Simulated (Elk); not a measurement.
Core levels of InRh

```yaml
crystal:
  lattice:
    - [3.20968, 0.00000, 0.00000]
    - [0.00000, 3.20968, 0.00000]
    - [0.00000, 0.00000, 3.20968]
  atoms:
    - { symbol: In, position: [0.00000, 0.00000, 0.00000] }
    - { symbol: Rh, position: [0.50000, 0.50000, 0.50000] }
```

Atom numbers follow the list: In1, Rh2.

The cell is the one relaxed in the Materials Project (mp-899), not relaxed further here; entries there can be hypothetical.

Method: DFT, PBE, all-electron APW+lo, Dirac cores, scalar-relativistic bands (Elk 11.2.3 with local patches).

Settings: a Γ-centred 9×9×9 k mesh, Fermi–Dirac smearing of 0.0544 eV, R·Kmax = 8 on the mean sphere radius, lmax = 10, no spin polarisation; no run of a second program bears this one out, and levels, gaps and moments can depend on Elk's basis and start.

Levels are Kohn–Sham eigenvalues in eV below the Fermi level. Cores are solved by the Dirac equation on point nuclei, without Breit or QED terms; the bands are scalar-relativistic. These are initial-state values: measured binding energies are usually larger (except deep s levels of the heaviest atoms), while splittings and shifts carry over better.

Rh2 (sphere radius 2.42 bohr, 43.62 e inside): 1s 23022.7, 2s 3333.5, 2p1/2 3086.1, 2p3/2 2941.5, 3s 592.32, 3p1/2 495.48, 3p3/2 470.60, 3d3/2 299.20, 3d5/2 294.29

(1) List the core levels of In1.

(2) What are the spin–orbit splittings of the core shells of In1?

Shifts from these values (positive: deeper below the Fermi level) under changes of the run:

```json
{"change": "volume scaled by 1.04", "In1 1s (eV)": "-0.03", "In1 4s (eV)": "-0.06", "Rh2 1s (eV)": "-0.05", "Rh2 3d5/2 (eV)": "-0.07"}
{"change": "volume scaled by 0.98", "In1 1s (eV)": "+0.02", "In1 4s (eV)": "+0.03", "Rh2 1s (eV)": "+0.03", "Rh2 3d5/2 (eV)": "+0.03"}
{"change": "functional PBEsol", "In1 1s (eV)": "-14.92", "In1 4s (eV)": "?", "Rh2 1s (eV)": "?", "Rh2 3d5/2 (eV)": "+0.03"}
```

(3) Fill in "Rh2 1s (eV)" for the row "functional PBEsol".

(4) Give the missing entry: row "functional PBEsol", column "In1 4s (eV)".

Answers

(1) 1s 27733.2, 2s 4147.9, 2p1/2 3867.8, 2p3/2 3656.9, 3s 783.86, 3p1/2 670.85, 3p3/2 632.75, 3d3/2 432.93, 3d5/2 425.12, 4s 115.52.

(2) 2p 210.9 eV, 3p 38.1 eV, 3d 7.8 eV.

(3) -13.41.

(4) -0.22.

Cost: 4 timed runs behind this (inputs of 2 atoms) took 24 to 42 s of wall time each, on one thread of various Arm Neoverse and Intel Xeon processors (where recorded). Launch command of the longest: `OMP_NUM_THREADS=1 elk`. Some hosts were shared with other jobs.
